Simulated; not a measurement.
Runs of the program on LaNiC2. Symmetry: Amm2, No. 38, orthorhombic system. Conventional cell: a = 3.997 Å, b = 4.539 Å, c = 6.119 Å, α = 90.00°, β = 90.00°, γ = 90.00°. La (site symmetry mm2) has 8 C at 2.80 to 2.83 Å and 6 Ni at 3.10 to 3.11 Å as nearest neighbours. Around Ni (site symmetry mm2) lie 4 C at 1.97 to 2.02 Å. Around C (site symmetry m) lie 1 C at 1.36 Å. The cell is a database's computed one.

```tsv
task	level	spin	k mesh	cutoff (eV)	gap on the mesh (eV)	pressure (GPa)	moment (μB)	V0 of scaled cells (Å³/atom)	B0 (GPa)	largest force (eV/Å)
equation of state	PBEsol	collinear, ferromagnetic start	7 × 7 × 7	420	-	-	-	13.56	168	-
equation of state	PBE	non-collinear, ferromagnetic start, SOC	7 × 7 × 7	420	-	-	-	14.01	155	-
single point	PBE	collinear, ferromagnetic start	12 × 13 × 13	420	none	(b)	0.00	-	-	0.13
single point	PBE	collinear, ferromagnetic start	7 × 7 × 7	300	none	2.1	0.00	-	-	0.32
density of states	LDA	collinear, ferromagnetic start	7 × 7 × 7	420	none	(c)	0.00	-	-	(a)
```

Alike in all rows: potentials or basis built-in PAW; cell as given; smearing fermi-dirac 0.05 eV.

Task: Estimate the missing entries.

Result: (a) 0.06; (b) 1.6; (c) -7.5.

Caveats: the starting moments weren't kept (some runs); the cell was scaled at fixed shape and fractional positions, which overstates the stiffness of a crystal with free parameters, most of all of layers and chains (some runs); the pressure holds a Pulay correction of +13.6 GPa for the finite cutoff (some runs); the cutoff lies under the one recommended for these potentials (some runs); the PAW data sets come from PBE, with cores solved anew for the run's functional, which leaves a small shift of forces and pressure (some runs).

A k mesh can miss the band edges, and rows without SOC leave out spin-orbit coupling on La.

A gap of «none» marks a metal or a gap under the smearing width.

Cost: 5 timed runs behind this (inputs of 4 atoms) took 7.9 s to 8.5 min of wall time each (median 88 s), on 2 threads of Arm Neoverse V2. For example: PBE single point (2 runs), 7.9 to 88 s each; PBEsol equation of state, 1.7 min; PBE equation of state with spin-orbit coupling, 8.5 min. Each time covers all that its run computed. The hosts were shared, so the times are rough. The program was a development build.
